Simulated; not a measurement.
Runs of the program on LaBi. Symmetry: Fm-3m, No. 225, cubic system. Conventional cell: a = 6.565 Å, b = 6.565 Å, c = 6.565 Å, α = 90.00°, β = 90.00°, γ = 90.00°. Bi (site symmetry m-3m) is surrounded by 6 La at 3.28 Å. La (site symmetry m-3m) is surrounded by 6 Bi at 3.28 Å.

| potentials or basis | cutoff (eV) | V0 of scaled cells (Å³/atom) | B0 (GPa) |
| --- | --- | --- | --- |
| built-in PAW earlier set | 600 | (a) | 53 |
| JTH PAW | 1800 | 35.29 | 53 |
| PseudoDojo stringent | 1497 | 35.22 | 53 |
| PseudoDojo standard | 1497 | 35.20 | 53 |
| built-in PAW | 420 | (b) | 53 |

Alike in all rows: task equation of state; level PBEsol; no spin polarisation; cell as given; k mesh 7 × 7 × 7; smearing fermi-dirac 0.05 eV.

Q: Estimate the missing entries.

A: (a) 35.28; (b) 35.25.

Time and hardware: 5 timed runs behind this (PBEsol equation of state; inputs of 2 atoms) took 8.6 to 61 s of wall time each (median 52 s), on 2 threads of Arm Neoverse V1. The hosts were shared with other jobs. The program was a development build.
